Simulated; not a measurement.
# Notes on K2PtCl4

```yaml
crystal:
  lattice:
    - [7.18466, 0.00000, 0.00000]
    - [0.00000, 7.18466, 0.00000]
    - [0.00000, 0.00000, 4.22514]
  atoms:
    - { symbol: Pt, position: [0.50000, 0.50000, 0.50000] }
    - { symbol: Cl, position: [0.73700, 0.26300, 0.50000] }
    - { symbol: Cl, position: [0.73700, 0.73700, 0.50000] }
    - { symbol: Cl, position: [0.26300, 0.73700, 0.50000] }
    - { symbol: Cl, position: [0.26300, 0.26300, 0.50000] }
    - { symbol: K, position: [0.00000, 0.50000, 0.00000] }
    - { symbol: K, position: [0.50000, 0.00000, 0.00000] }
```

The numbers come from plane-wave PAW DFT: PBE, no spin polarisation, 420 eV, 4×4×6 Γ-centred k points, fermi-dirac occupations (width 0.1116 eV). Nothing was relaxed.

Problem. Describe some of the short contacts.

Solution. Pt–Cl at 2.41 Å: least valence density 0.56 e/Å³ and ELF 0.35 there. K–Cl at 3.31 Å: least valence density 0.06 e/Å³ and ELF 0.03 there, a closed-shell (ionic or weak) contact. These are pseudo-fields; inside the PAW spheres they differ from the all-electron ones.

Problem. What is the band gap?

Solution. The gap is 1.37 eV, indirect (the least direct gap found is 1.49 eV).

Problem. Which atom feels the largest force, and which way?

Solution. The largest is on Cl2 (and as large on other atoms): 0.87 eV/Å, components (-0.61, 0.61, 0.00). It makes 0° with the line to a nearest neighbour, Pt1 at 2.41 Å, pointing towards it.

Problem. Give the Bader charges.

Solution. Bader charges in e: K +0.87, Pt +0.48, Cl -0.55. In the mean K gives up most and Cl takes most.

Origin: a database entry at a rescaled volume. Caveats: the exchange-correlation potential is rough where the density is thin; no spin-orbit coupling, which can shift this gap by tenths of an eV.

The run behind this (7 atoms in its input) took 1.7 min of wall time on one thread (processor not recorded). The program was a development build.
